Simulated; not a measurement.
ZnS with Se replacing S: Gradients around a point defect

Defect: Se replacing S, neutral cell, 36 atoms; a supercell of ZnS (space group P6_3mc) built from a COD entry (the entry's cell lengths or inner coordinates differ somewhat from later room-temperature determinations), with all atoms left at the host's positions.

Space group P31m (No. 157); a = 6.6026, c = 18.6900 Å, γ = 120.00°.

```csv
site,Wyckoff,site symmetry,x,y,z
Zn1,3c,..m,0.6667,0.6667,0.0000
Zn4,3c,..m,0.6667,0.6667,0.5000
Zn7,1a,3.m,0.0000,0.0000,0.1667
Zn8,2b,3..,0.3333,0.6667,0.1667
Zn10,3c,..m,0.0000,0.6667,0.6667
Zn13,3c,..m,0.0000,0.6667,0.3333
Zn16,1a,3.m,0.0000,0.0000,0.8333
Zn17,2b,3..,0.3333,0.6667,0.8333
S19,3c,..m,0.6667,0.6667,0.1250
S22,3c,..m,0.6667,0.6667,0.6250
Se,1a,3.m,0.0000,0.0000,0.2917
S26,2b,3..,0.3333,0.6667,0.2917
S28,3c,..m,0.0000,0.6667,0.7917
S31,3c,..m,0.0000,0.6667,0.4583
S34,1a,3.m,0.0000,0.0000,0.9583
S35,2b,3..,0.3333,0.6667,0.9583
```

One atom of each set is listed.

All values are calculated (DFT, PBE, plane waves and PAW, scalar-relativistic, 420 eV cutoff, Γ-centred 3×3×1 k-points, Fermi–Dirac smearing 0.01 eV), not measured.

C_Q = eQV_zz/h, which is 24.18 MHz for Q = 1 b and V_zz = 10²¹ V/m²; η = (V_xx − V_yy)/V_zz.

Moments used: Q(67Zn) = 122.0 mb; Q(33S) = -69.40 mb. A dash for C_Q marks nuclei without such a moment.

The last gradient column comes from a run on the pure host: its own cell of 12 atoms at the same lattice, PBE, 8×8×2 k-points, atoms as given. Small differences can come from the two k-meshes.

(1) List the sites by distance from the defect with their parameters.

Results:

(1) The run is not spin-polarised.

```
site  atoms alike  distance (Å)  to the next image (Å)  V_zz (10²¹ V/m²)     η  C_Q (MHz)  V_zz (η) in the pure host
  Se            1          0.00                   6.60             0.090  0.00          –             S 0.030 (0.00)
Zn13            3          2.33                   4.47             -0.93  0.08      -2.76               0.055 (0.00)
 Zn7            1          2.34                   7.00             -0.81  0.00      -2.39               0.095 (0.00)
 S26            2          3.81                   3.81              0.22  0.00     -0.377               0.030 (0.00)
 S31            3          3.81                   5.39            -0.083  0.54      0.139               0.056 (0.00)
 S19            3          3.81                   5.39              0.14  0.80     -0.230                0.15 (0.00)
Zn17            2          9.38                   9.38             0.066  0.00      0.195               0.055 (0.00)
 S28            3          9.60                   9.60             0.027  0.01     -0.045               0.030 (0.00)
```

The nearest sites are listed, then the nearest (where missing) and the farthest of each element: 8 of 16 sites, with |V_zz| up to 0.15 on the others.

Against the pure host, among the host's own atoms, the gradient tensor moves most on Zn13 at 2.33 Å, by 0.91 along its most changed direction (V_zz from 0.055 to -0.93, now along another axis); on S28, the farthest listed (9.60 Å), it moves by 0.01. On Zn13 and S31 the largest value lies along another axis than in the host, so the two V_zz can't be compared directly. On Zn7 the defect's part outweighs the host's, and V_zz turns sign along the same axis.

The impurity has 4 Zn at 2.33–2.34 Å.

The defect repeats with the cell of 36 atoms, so it feels its images. S26, Zn17 and S28 lie about as near to a second image as to the first, so V_zz and η there (zeros too) aren't those beside a lone defect. The neighbours have not yet relaxed around the defect (largest force 0.80 eV/Å), and relaxing can change the values around it severalfold.

Of two timed runs behind this (inputs of 12 to 36 atoms), the shorter took 77 s of wall time and the longer 99 s, on one thread of Arm Neoverse N1 or Arm Neoverse V1. Launch command: `dft run input.yaml --threads 1 --pin off --max-ram 3072MiB --backend cpu --events-out ev --progress --plain --runs-dir out`. The machines were shared, and the program was a development build.
